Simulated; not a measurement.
# InClO: lattice vibrations and screening, part 2 of 4

Aim: for InClO, relax the cell, relax to small forces and stress, compute the phonons at Γ and, if it has a gap, its response to an electric field and read the electric field gradients at the nuclei.

DFT PBE, scalar-relativistic, plane waves, PAW.

### 3 Relaxing cell and atoms

Input file input.yaml:

```yaml
crystal:
  lattice:
    - [3.54801089, 0.0, 0.0]
    - [0.0, 4.10001033, 0.0]
    - [0.0, 0.0, 8.40576789]
  atoms:
    - { symbol: In, position: [0.0, 0.0, 0.11848714] }
    - { symbol: In, position: [0.5, 0.5, 0.88151286] }
    - { symbol: Cl, position: [0.0, 0.5, 0.66711134] }
    - { symbol: Cl, position: [0.5, 0.0, 0.33288866] }
    - { symbol: O, position: [0.5, 0.0, 0.95546784] }
    - { symbol: O, position: [0.0, 0.5, 0.04453216] }
basis:
  ecutwfc: 420
kpoints:
  mp_grid: { grid: [6, 6, 4] }
hamiltonian:
  xc: pbe
scf:
  occupations: { method: gaussian, width: 0.02 }
output:
  forces: true
  stress: true
  eigenvalues: true
relax:
  adjacent_minimum: "off"
  f_tol: 0.005
  max_steps: 80
  cell: { stress_tol: 0.05 }
```

The program printed:

```text
Warning: RAYON_NUM_THREADS=4 ignored (pool sized by the plan → 4); use --threads N
Engine: dft, x86_64-unknown-linux-gnu
Pseudopotentials: kind: paw
Pseudopotential: In, paw, valence charge 13, recommended cutoff 420 eV (normal), In.paw
Pseudopotential: Cl, paw, valence charge 7, recommended cutoff 420 eV (normal), Cl.paw
Pseudopotential: O, paw, valence charge 6, recommended cutoff 420 eV (normal), O.paw
Functional definition: PBE
  parameter kappa = 0.804
  parameter beta = 0.06672455060314922
  exchange = pbe_x(kappa = kappa, mu = beta*pi^2/3)
  correlation = pbe_c(beta = beta)
Crystal: 6 atoms, lattice volume = 122.278 Å³
Basis set: ecut = 420 eV, 2379 PW (Γ), exchange–correlation on 48×60×120 points (8 copies of the dense FFT grid, shifted against one another)
Bands: 32, of which v1, the nominal top of the filled ones, is band 26 counted from 1 (25 counted from 0)
Symmetry: 8 space group operations
Space group: Pmmn (ITA 59), of the structure as read, at distance tolerance 5.0e-5 Å
k-points: 48 of 144
Non-local potential: In, projectors of the file, l = 0: 2, l = 1: 2, l = 2: 2, l = 3: 2
Non-local potential: Cl, projectors of the file, l = 0: 2, l = 1: 2, l = 2: 2
Non-local potential: O, projectors of the file, l = 0: 2, l = 1: 2, l = 2: 1
PAW form: soft (Blöchl's): semilocal exchange-correlation on the pseudo side does not see the compensation charge
PAW one-centre angular grid: In, 590 points (default); XC on 64 Gauss nodes
PAW one-centre angular grid: Cl, 110 points (default); XC on 64 Gauss nodes
PAW one-centre angular grid: O, 110 points (default); XC on 64 Gauss nodes
Initial density: superposition of atomic densities (neutral atoms: chi_scale 0, normalization atom), corrected by the library's trained network
Initial wavefunctions: pseudopotential atomic-orbital guess
Functional: x = pbe(κ = 0.804, μ = 0.2195149727645171), c = pbe(β = 0.06672455060314922)
SCF iter   1: F=—  HF=-14492.820034 eV  |F-HF|=—  |Δ(HF+E_count)|=         —  Δρ=1.25e-3  dr2=1.07e-3  ethr=1.77e-3  ⟨swp⟩=6.6  Hψ=6670  notcnv=0
preconditioner: auto → Resta (q_TF=auto, 2.366 Å⁻¹)  ε∞=3.6  [insulator: Δε(μ)=2.550 eV  Ē_g=15.141 eV  σ=0.020 eV  W_gap=1.00  n_scr=30 (ndim 8)  ℏωp=24.2 eV  f_vac=0.172  D(μ)=0.00/eV (n_scr^D=0)  ε∞_Penn≈3.6]
SCF iter   2: F=—  HF=-14492.820058 eV  |F-HF|=—  |Δ(HF+E_count)|=   2.44e-5  Δρ=6.27e-4  dr2=2.41e-4  ethr=2.05e-6  ⟨swp⟩=2.6  Hψ=3349  notcnv=0  defer=70
SCF iter   3: F=—  HF=-14492.820199 eV  |F-HF|=—  |Δ(HF+E_count)|=   1.41e-4  Δρ=2.91e-4  dr2=6.49e-5  ethr=4.63e-7  ⟨swp⟩=2.1  Hψ=2466  notcnv=0  defer=70
SCF iter   4: F=—  HF=-14492.820221 eV  |F-HF|=—  |Δ(HF+E_count)|=   2.27e-5  Δρ=5.22e-5  dr2=3.41e-6  ethr=1.25e-7  ⟨swp⟩=2.2  Hψ=2268  notcnv=0  defer=70
SCF iter   5: F=—  HF=-14492.820225 eV  |F-HF|=—  |Δ(HF+E_count)|=   4.02e-6  Δρ=1.61e-5  dr2=3.95e-7  ethr=6.56e-9  ⟨swp⟩=3.0  Hψ=2897  notcnv=0  defer=70
SCF iter   6: F=-14492.820226 eV  HF=-14492.820226 eV  |F-HF|=6.68e-8  |Δ(HF+E_count)|=   5.71e-7  Δρ=5.10e-6  dr2=3.75e-8  ethr=1.92e-10  ⟨swp⟩=9.4  Hψ=7083  notcnv=0
SCF 1 converged in 6 iterations: F = -14492.820226 eV  dr2 = 3.75e-8
relax step   1: F+E_penalty+E_count = -14492.82022607 eV  Δ(F+E_penalty+E_count) = +0.000e0 eV  max|allowed force component| = 2.058e-1 eV/Å  Δτ_max = 0.0000 Å  P = +2.851 GPa  Ω = 122.278 Å³  (6 SCF iters, dr2 threshold 1.00e-7 eV, accepted)
Crystal: 6 atoms, lattice volume = 127.714 Å³
Basis set: ecut = 420 eV, 2433 PW (Γ), exchange–correlation on 48×60×120 points (8 copies of the dense FFT grid, shifted against one another)
Initial density: handed on by an earlier stage of this run
Initial wavefunctions: those handed on with the density
iter 1 solved again at ethr=9.65e-5 eV; its pass at ethr=3.10e-3 eV (dr2=5.02e-2 eV) is discarded
SCF iter   1: F=—  HF=-14492.861562 eV  |F-HF|=—  |Δ(HF+E_count)|=         —  Δρ=4.56e-3  dr2=4.91e-2  ethr=9.65e-5  ⟨swp⟩=1.9  Hψ=7885  notcnv=0
preconditioner: auto → Resta (q_TF=auto, 2.349 Å⁻¹)  ε∞=3.5  [insulator: Δε(μ)=2.230 eV  Ē_g=14.887 eV  σ=0.020 eV  W_gap=1.00  n_scr=30 (ndim 8)  ℏωp=23.7 eV  f_vac=0.194  D(μ)=0.00/eV (n_scr^D=0)  ε∞_Penn≈3.5]
SCF iter   2: F=—  HF=-14492.850857 eV  |F-HF|=—  |Δ(HF+E_count)|=   1.07e-2  Δρ=2.12e-3  dr2=5.70e-3  ethr=9.45e-5  ⟨swp⟩=3.1  Hψ=2496  notcnv=0
SCF iter   3: F=—  HF=-14492.849671 eV  |F-HF|=—  |Δ(HF+E_count)|=   1.19e-3  Δρ=7.62e-4  dr2=1.64e-3  ethr=1.10e-5  ⟨swp⟩=2.0  Hψ=2359  notcnv=0  defer=4
SCF iter   4: F=—  HF=-14492.849354 eV  |F-HF|=—  |Δ(HF+E_count)|=   3.17e-4  Δρ=2.91e-4  dr2=1.35e-4  ethr=3.16e-6  ⟨swp⟩=2.2  Hψ=2312  notcnv=0  defer=4
SCF iter   5: F=—  HF=-14492.849392 eV  |F-HF|=—  |Δ(HF+E_count)|=   3.76e-5  Δρ=7.33e-5  dr2=8.08e-6  ethr=2.61e-7  ⟨swp⟩=2.2  Hψ=2348  notcnv=0  defer=4
SCF iter   6: F=—  HF=-14492.849403 eV  |F-HF|=—  |Δ(HF+E_count)|=   1.15e-5  Δρ=2.19e-5  dr2=6.01e-7  ethr=1.55e-8  ⟨swp⟩=2.1  Hψ=2307  notcnv=0  defer=4
SCF iter   7: F=-14492.849405 eV  HF=-14492.849405 eV  |F-HF|=7.77e-8  |Δ(HF+E_count)|=   1.58e-6  Δρ=4.27e-6  dr2=2.70e-8  ethr=1.15e-9  ⟨swp⟩=6.5  Hψ=6270  notcnv=0
SCF 2 converged in 7 iterations: F = -14492.849405 eV  dr2 = 2.70e-8
relax step   2: F+E_penalty+E_count = -14492.84940508 eV  Δ(F+E_penalty+E_count) = -2.918e-2 eV  max|allowed force component| = 3.866e-2 eV/Å  Δτ_max = 0.0283 Å  P = -0.143 GPa  Ω = 127.714 Å³  energy of the carried Pulay correction = -8.435e-3 eV  (7 SCF iters, dr2 threshold 6.00e-7 eV, accepted)
Crystal: 6 atoms, lattice volume = 128.541 Å³
Basis set: ecut = 420 eV, 2447 PW (Γ), exchange–correlation on 48×60×120 points (8 copies of the dense FFT grid, shifted against one another)
iter 1 solved again at ethr=2.64e-6 eV; its pass at ethr=3.10e-3 eV (dr2=1.37e-3 eV) is discarded
SCF iter   1: F=—  HF=-14492.850769 eV  |F-HF|=—  |Δ(HF+E_count)|=         —  Δρ=1.29e-3  dr2=1.37e-3  ethr=2.64e-6  ⟨swp⟩=2.2  Hψ=8660  notcnv=0
preconditioner: auto → Resta (q_TF=auto, 2.346 Å⁻¹)  ε∞=3.5  [insulator: Δε(μ)=2.362 eV  Ē_g=14.947 eV  σ=0.020 eV  W_gap=1.00  n_scr=30 (ndim 8)  ℏωp=23.6 eV  f_vac=0.196  D(μ)=0.00/eV (n_scr^D=0)  ε∞_Penn≈3.5]
SCF iter   2: F=—  HF=-14492.850447 eV  |F-HF|=—  |Δ(HF+E_count)|=   3.22e-4  Δρ=5.81e-4  dr2=2.47e-4  ethr=2.64e-6  ⟨swp⟩=2.1  Hψ=2055  notcnv=0
SCF iter   3: F=—  HF=-14492.850434 eV  |F-HF|=—  |Δ(HF+E_count)|=   1.24e-5  Δρ=1.31e-4  dr2=2.10e-5  ethr=4.75e-7  ⟨swp⟩=2.6  Hψ=2759  notcnv=0
SCF iter   4: F=—  HF=-14492.850441 eV  |F-HF|=—  |Δ(HF+E_count)|=   6.52e-6  Δρ=3.63e-5  dr2=1.58e-6  ethr=4.04e-8  ⟨swp⟩=2.1  Hψ=2144  notcnv=0
SCF iter   5: F=—  HF=-14492.850441 eV  |F-HF|=—  |Δ(HF+E_count)|=   5.41e-7  Δρ=2.58e-5  dr2=7.70e-7  ethr=1.15e-9  ⟨swp⟩=6.8  Hψ=6921  notcnv=0
SCF iter   6: F=-14492.850441 eV  HF=-14492.850441 eV  |F-HF|=4.97e-8  |Δ(HF+E_count)|=   1.12e-8  Δρ=4.43e-6  dr2=3.38e-8  ethr=1.15e-9  ⟨swp⟩=5.0  Hψ=5631  notcnv=0
SCF 3 converged in 6 iterations: F = -14492.850441 eV  dr2 = 3.38e-8
relax step   3: F+E_penalty+E_count = -14492.85044126 eV  Δ(F+E_penalty+E_count) = -1.036e-3 eV  max|allowed force component| = 2.744e-2 eV/Å  Δτ_max = 0.0233 Å  P = -0.024 GPa  Ω = 128.541 Å³  energy of the carried Pulay correction = -9.687e-3 eV  (6 SCF iters, dr2 threshold 6.00e-7 eV, accepted)
[... from here on, the SCF cycles and remarks between the steps are left out ...]
relax step   4: F+E_penalty+E_count = -14492.84964370 eV  Δ(F+E_penalty+E_count) = +7.976e-4 eV  max|allowed force component| = 1.051e-2 eV/Å  Δτ_max = 0.0244 Å  P = +0.031 GPa  Ω = 129.580 Å³  energy of the carried Pulay correction = -1.125e-2 eV  (6 SCF iters, dr2 threshold 9.67e-8 eV, accepted)
relax step   5: F+E_penalty+E_count = -14492.84903413 eV  Δ(F+E_penalty+E_count) = +6.096e-4 eV  max|allowed force component| = 4.292e-2 eV/Å  Δτ_max = 0.0052 Å  P = -0.153 GPa  Ω = 129.760 Å³  energy of the carried Pulay correction = -1.152e-2 eV  (6 SCF iters, dr2 threshold 7.76e-9 eV, rejected (line search))
relax step   6: F+E_penalty+E_count = -14492.84966807 eV  Δ(F+E_penalty+E_count) = -2.437e-5 eV  max|allowed force component| = 1.304e-3 eV/Å  Δτ_max = 0.0018 Å  P = +0.001 GPa  Ω = 129.596 Å³  energy of the carried Pulay correction = -1.127e-2 eV  (8 SCF iters, accepted)
relax step   7: F+E_penalty+E_count = -14492.86531734 eV  Δ(F+E_penalty+E_count) = -1.565e-2 eV  max|allowed force component| = 2.817e-3 eV/Å  Δτ_max = 0.0000 Å  P = +0.162 GPa  Ω = 129.596 Å³  stress off target by 2.51e-1 GPa  SCF on the basis re-selected at this cell (its energy is not comparable with the rows above)  (6 SCF iters)
relax step   8: F+E_penalty+E_count = -14492.86468209 eV  Δ(F+E_penalty+E_count) = +6.352e-4 eV  max|allowed force component| = 4.777e-3 eV/Å  Δτ_max = 0.0305 Å  P = +0.053 GPa  Ω = 131.209 Å³  energy of the carried Pulay correction = -2.501e-3 eV  (6 SCF iters, dr2 threshold 1.58e-7 eV, accepted)
relax step   9: F+E_penalty+E_count = -14492.86259554 eV  Δ(F+E_penalty+E_count) = +2.087e-3 eV  max|allowed force component| = 2.235e-2 eV/Å  Δτ_max = 0.0283 Å  P = -0.095 GPa  Ω = 132.836 Å³  energy of the carried Pulay correction = -5.160e-3 eV  (7 SCF iters, dr2 threshold 2.41e-8 eV, accepted)
relax step  10: F+E_penalty+E_count = -14492.86266860 eV  Δ(F+E_penalty+E_count) = -7.306e-5 eV  max|allowed force component| = 2.467e-4 eV/Å  Δτ_max = 0.0044 Å  P = +0.008 GPa  Ω = 132.844 Å³  energy of the carried Pulay correction = -5.177e-3 eV  (5 SCF iters, dr2 threshold 3.74e-8 eV, accepted)
relax step  11: F+E_penalty+E_count = -14492.86866933 eV  Δ(F+E_penalty+E_count) = -6.001e-3 eV  max|allowed force component| = 5.492e-4 eV/Å  Δτ_max = 0.0000 Å  P = +0.037 GPa  Ω = 132.844 Å³  stress off target by 8.96e-2 GPa  SCF on the basis re-selected at this cell (its energy is not comparable with the rows above)  (6 SCF iters)
relax step  12: F+E_penalty+E_count = -14492.86738287 eV  Δ(F+E_penalty+E_count) = +1.286e-3 eV  max|allowed force component| = 8.390e-4 eV/Å  Δτ_max = 0.0223 Å  P = +0.013 GPa  Ω = 133.986 Å³  energy of the carried Pulay correction = -1.731e-3 eV  (7 SCF iters, dr2 threshold 2.01e-8 eV, accepted)
relax step  13: F+E_penalty+E_count = -14492.86649199 eV  Δ(F+E_penalty+E_count) = +8.909e-4 eV  max|allowed force component| = 7.721e-4 eV/Å  Δτ_max = 0.0117 Å  P = +0.006 GPa  Ω = 134.588 Å³  energy of the carried Pulay correction = -2.685e-3 eV  (8 SCF iters, accepted)
Basis set: ecut = 420 eV, 2629 PW (Γ), exchange–correlation on 48×60×128 points (8 copies of the dense FFT grid, shifted against one another)
iter 1 solved again at ethr=5.14e-8 eV; its pass at ethr=3.10e-3 eV (dr2=2.68e-5 eV) is discarded
SCF iter   1: F=—  HF=-14492.869135 eV  |F-HF|=—  |Δ(HF+E_count)|=         —  Δρ=9.89e-5  dr2=1.51e-6  ethr=5.14e-8  ⟨swp⟩=4.0  Hψ=11505  notcnv=0
preconditioner: auto → Resta (q_TF=auto, 2.328 Å⁻¹)  ε∞=3.4  [insulator: Δε(μ)=2.414 eV  Ē_g=14.915 eV  σ=0.020 eV  W_gap=1.00  n_scr=30 (ndim 8)  ℏωp=23.1 eV  f_vac=0.228  D(μ)=0.00/eV (n_scr^D=0)  ε∞_Penn≈3.4]
SCF iter   2: F=—  HF=-14492.869299 eV  |F-HF|=—  |Δ(HF+E_count)|=   1.64e-4  Δρ=4.87e-5  dr2=4.99e-7  ethr=2.90e-9  ⟨swp⟩=2.0  Hψ=2784  notcnv=0
SCF iter   3: F=—  HF=-14492.869352 eV  |F-HF|=—  |Δ(HF+E_count)|=   5.33e-5  Δρ=2.12e-5  dr2=7.06e-8  ethr=9.60e-10  ⟨swp⟩=2.0  Hψ=2082  notcnv=0
SCF iter   4: F=—  HF=-14492.869363 eV  |F-HF|=—  |Δ(HF+E_count)|=   1.09e-5  Δρ=1.13e-6  dr2=8.08e-10  ethr=1.36e-10  ⟨swp⟩=2.0  Hψ=2782  notcnv=0
SCF iter   5: F=—  HF=-14492.869363 eV  |F-HF|=—  |Δ(HF+E_count)|=   1.76e-9  Δρ=3.80e-7  dr2=1.11e-10  ethr=1.55e-12  ⟨swp⟩=2.8  Hψ=2860  notcnv=0
SCF iter   6: F=-14492.869363 eV  HF=-14492.869363 eV  |F-HF|=1.09e-11  |Δ(HF+E_count)|=  3.42e-10  Δρ=8.30e-8  dr2=8.30e-12  ethr=1.00e-12  ⟨swp⟩=4.2  Hψ=5086  notcnv=0
SCF 14 converged in 6 iterations: F = -14492.869363 eV  dr2 = 8.30e-12
relax step  14: F+E_penalty+E_count = -14492.86936326 eV  Δ(F+E_penalty+E_count) = -2.871e-3 eV  max|allowed force component| = 3.944e-4 eV/Å  Δτ_max = 0.0000 Å  P = +0.011 GPa  Ω = 134.588 Å³  stress off target by 3.76e-2 GPa  SCF on the basis re-selected at this cell (its energy is not comparable with the rows above)  (6 SCF iters)
basis re-selected at this cell: Δ(F+E_penalty+E_count) = -2.871e-3 eV, ΔP = +0.005 GPa vs the last step (what re-selecting the basis moved, of the pressure what is left beyond the Pulay correction that the steps carried, after the strain that the cell walked since its last selection, with what the two solves' SCF thresholds leave and, on support functions, any second-order correction that the steps lacked; it is no measure of the basis error at this ecutwfc). The dense FFT grid was sized anew with the basis: this SCF ran on 24×30×64 points, the steps before it on 24×30×60, so part of this shift can come from that change (see relax.cell in the input reference). This SCF's stress stands 3.76e-2 GPa from its target on what of the cell is left free (relax.cell.stress_tol is 5.00e-2 GPa) and its largest allowed force component is 3.94e-4 eV/Å (relax.f_tol is 5.00e-3 eV/Å): within both
SCF converged after 6 iterations
Free energy (F): -14492.869363 eV
Harris-Foulkes:  -14492.869363 eV  (|F-HF|=1.09e-11)
Internal energy: -14492.869363 eV  (E = F + TS)
E sigma→0 (E₀):  -14492.869363 eV
Fermi energy:    4.067800 eV
--- Per-component energies (eV) ---
  E_band       = -261.452830
  E_kinetic    = 1159.095220
  E_local      = -6854.698990  (includes V_loc(G=0)·N_el)
  E_nonlocal   = 894.777764
  E_hartree    = 2926.624095
  E_xc         = -787.784962
  E_vxc        = -625.598116  (∫ρ·V_xc dr)
  E_paw        = -9955.403899  (= ΣΔE_a)
  E_vpaw       = -688.281778  (= ΣTr[D̂ρ^β])
  E_aug_tail   = 0.005031  (compensation charges beyond the density's cutoff)
  E_ewald      = -1875.483622
  E_smearing   = -0.000000  (= −TS)
  E_closure    = 0.000000  (closes the sum)
  Σ components = -14492.869363   (vs F -14492.869363, Δ=0.00e0)
--- Forces (eV/Å), atoms counted from 1 ---
  atom   1  In     0.00000000     0.00000000     0.00039437
  atom   2  In    -0.00000000    -0.00000000    -0.00039437
  atom   3  Cl     0.00000000     0.00000000    -0.00022105
  atom   4  Cl    -0.00000000    -0.00000000     0.00022105
  atom   5  O     -0.00000000    -0.00000000    -0.00019504
  atom   6  O      0.00000000     0.00000000     0.00019504
  max |Σ_I F_I| component: 8.13e-20 eV/Å
--- Stress (GPa, compression-positive) ---
       -0.002749       0.000000       0.000000
        0.000000      -0.003069      -0.000000
        0.000000      -0.000000       0.037614
  P = ⅓ Tr σ = 0.0106 GPa (0.106 kbar)
--- Band table (eV; the first three rows and the last of 48) ---
  k-point 0: bands = ["-14.3110", "-13.5788", "-10.8509", "-10.7293", "-9.7119", "-9.6880", "-9.6445", "-9.5437", "-9.5325", "-9.4458", "-9.3947", "-9.3106", "-9.1792", "-8.1940", "-1.2235", "-0.7412", "0.0520", "0.4566", "1.5333", "1.9370", "1.9442", "2.1350", "2.1540", "2.2989", "2.3238", "2.6450", "5.2744", "7.6646", "9.5444", "9.6938", "11.4163", "12.2025"]
  k-point 1: bands = ["-14.3110", "-13.5788", "-10.8373", "-10.7457", "-9.7119", "-9.6880", "-9.6446", "-9.5426", "-9.5325", "-9.4458", "-9.3947", "-9.3106", "-9.1749", "-8.1961", "-1.2700", "-0.7402", "0.1760", "0.4592", "1.5207", "1.9230", "1.9344", "2.0133", "2.1664", "2.2806", "2.3464", "2.6423", "5.4386", "7.5314", "9.3838", "9.8793", "11.4628", "12.1212"]
  k-point 2: bands = ["-14.3110", "-13.5788", "-10.8156", "-10.7702", "-9.7119", "-9.6879", "-9.6446", "-9.5415", "-9.5324", "-9.4458", "-9.3947", "-9.3106", "-9.1706", "-8.1983", "-1.3116", "-0.7395", "0.3087", "0.4617", "1.5086", "1.8543", "1.9037", "1.9412", "2.2280", "2.2314", "2.3674", "2.6395", "5.6159", "7.3794", "9.3132", "9.9722", "11.5525", "12.0533"]
  k-point 47: bands = ["-13.6411", "-13.6411", "-10.7535", "-10.7535", "-9.5918", "-9.5918", "-9.5506", "-9.5506", "-9.3766", "-9.3766", "-9.2986", "-9.2986", "-8.6703", "-8.6703", "-2.4052", "-2.4052", "-0.0399", "-0.0399", "0.2906", "0.2906", "1.7713", "1.7713", "2.2061", "2.2061", "2.8482", "2.8482", "8.0214", "8.0214", "9.7311", "9.7311", "11.4249", "11.4249"]
--- Relaxed structure (11 steps of the walk, 10 accepted, 3 SCFs on fresh bases) ---
  F+E_penalty+E_count = -14492.86936326 eV   max|allowed force component| = 3.944e-4 eV/Å   (the final SCF, on the basis selected at the relaxed cell)
  cell:  # Å, volume = 134.5884 Å³
    - [3.5768909707664984, -1.1013693522544455e-33, -3.7170601398921156e-33]
    - [-1.2727203668161896e-33, 4.15143053668707, -2.5454407336323793e-33]
    - [-9.45869101457393e-33, -5.218617091792814e-33, 9.063669231584873]
  atoms:
    - { symbol: In, position: [1.9800826478730407e-34, 0.0, 0.11124782745133453] }
    - { symbol: In, position: [0.5, 0.5000000000000001, 0.8887521725486656] }
    - { symbol: Cl, position: [-7.927961207709064e-34, 0.5000000000000001, 0.6875094970656305] }
    - { symbol: Cl, position: [0.5, 0.0, 0.3124905029343698] }
    - { symbol: O, position: [0.5, 0.0, 0.9595187617840805] }
    - { symbol: O, position: [1.0964552720038863e-34, 0.5000000000000001, 0.040481238215919965] }
```

Wall time 42 s (4 threads of an x86-64 CPU, shared host); peak memory 0.62 GiB.

Step by step:

```
step  energy from step 1 (eV/cell)  largest force component (eV/Å)  pressure (GPa)  volume (Å³)
   1                        0.0000                          0.2058            2.85       122.28
   2                       -0.0292                          0.0387           -0.14       127.71
   3                       -0.0302                          0.0274           -0.02       128.54
   4                       -0.0294                          0.0105            0.03       129.58
   5                       -0.0288                          0.0429           -0.15       129.76
   6                       -0.0294                          0.0013            0.00       129.60
   7                       -0.0451                          0.0028            0.16       129.60
   8                       -0.0445                          0.0048            0.05       131.21
   9                       -0.0424                          0.0223           -0.10       132.84
  10                       -0.0424                          0.0002            0.01       132.84
  11                       -0.0484                          0.0005            0.04       132.84
  12                       -0.0472                          0.0008            0.01       133.99
  13                       -0.0463                          0.0008            0.01       134.59
  14                       -0.0491                          0.0004            0.01       134.59
```

Step 1 is the start. Steps 7, 11, 14 each repeat the geometry before them on a plane-wave basis chosen anew, so the energy can jump there without any move. The walk judges its steps with a correction for the finite basis (Pulay term) that this column leaves out, so accepted steps can climb here and lower ones be refused.

|  | before | after | change |
| --- | --- | --- | --- |
| a (Å) | 3.548 | 3.577 | +0.8 % |
| b (Å) | 4.100 | 4.151 | +1.3 % |
| c (Å) | 8.406 | 9.064 | +7.8 % |
| volume (Å³/atom) | 20.38 | 22.43 | +10.1 % |
| shortest distance (Å) | 2.142 | 2.173 | +1.4 % |
| space group (0.01 Å) | Pmmn | Pmmn | same |

The end holds layers, chains or molecules that no bond joins, and this functional has no dispersion term, so the space between them comes out too large.

Forces and stress were held to the start's 8 operations: a distortion of lower symmetry was not tested.

### 4 Relaxing again on a mesh for the new cell

Input file input.yaml:

```yaml
crystal:
  lattice:
    - [3.5768909708, 0.0, 0.0]
    - [0.0, 4.1514305367, 0.0]
    - [0.0, 0.0, 9.0636692316]
  atoms:
    - { symbol: In, position: [0.0, 0.0, 0.1112478275] }
    - { symbol: In, position: [0.5, 0.5, 0.8887521725] }
    - { symbol: Cl, position: [0.0, 0.5, 0.6875094971] }
    - { symbol: Cl, position: [0.5, 0.0, 0.3124905029] }
    - { symbol: O, position: [0.5, 0.0, 0.9595187618] }
    - { symbol: O, position: [0.0, 0.5, 0.0404812382] }
basis:
  ecutwfc: 420
kpoints:
  mp_grid: { grid: [8, 8, 4] }
hamiltonian:
  xc: pbe
scf:
  occupations: { method: gaussian, width: 0.02 }
output:
  forces: true
  stress: true
  eigenvalues: true
relax:
  adjacent_minimum: "off"
  f_tol: 0.005
  max_steps: 80
  cell: { stress_tol: 0.05 }
```

The program printed, cut to the lines that bear on the results:

```text
Warning: RAYON_NUM_THREADS=4 ignored (pool sized by the plan → 4); use --threads N
[...]
[... 5 set-up lines as earlier in the session ...]
[...]
Crystal: 6 atoms, lattice volume = 134.588 Å³
[...]
  cell:  # Å, volume = 134.5884 Å³
    - [3.5768909708, 0.0, 0.0]
    - [0.0, 4.1514305367, 0.0]
    - [0.0, 0.0, 9.0636692316]
  atoms:
    - { symbol: In, position: [0.0, 0.0, 0.11124782750000002] }
    - { symbol: In, position: [0.5, 0.5, 0.8887521725000002] }
    - { symbol: Cl, position: [0.0, 0.5, 0.6875094971000001] }
    - { symbol: Cl, position: [0.5, 0.0, 0.3124905029000001] }
    - { symbol: O, position: [0.5, 0.0, 0.9595187618000002] }
    - { symbol: O, position: [0.0, 0.5, 0.04048123820000001] }
```

Run time: 11 s. Hardware: 4 threads of an x86-64 CPU, shared host; peak memory 0.69 GiB.

Relaxation path:

```csv
step,E - E(step 1) (eV/cell),largest force component (eV/Å),pressure (GPa),volume (Å³)
1,0.0000,0.0005,0.01,134.59
2,0.0000,0.0005,0.01,134.59
```

Step 1 is the start. Step 2 repeats the geometry before it on a plane-wave basis chosen anew for that cell, so its energy need not be comparable with the rows above.

|  | before | after | change |
| --- | --- | --- | --- |
| a (Å) | 3.577 | 3.577 | 0.0 % |
| b (Å) | 4.151 | 4.151 | 0.0 % |
| c (Å) | 9.064 | 9.064 | 0.0 % |
| volume (Å³/atom) | 22.43 | 22.43 | 0.0 % |
| shortest distance (Å) | 2.173 | 2.173 | 0.0 % |
| space group (0.01 Å) | Pmmn | Pmmn | same |

Forces and stress were held to the start's 8 operations: a distortion of lower symmetry was not tested.

(Continued in part 3 of 4.)
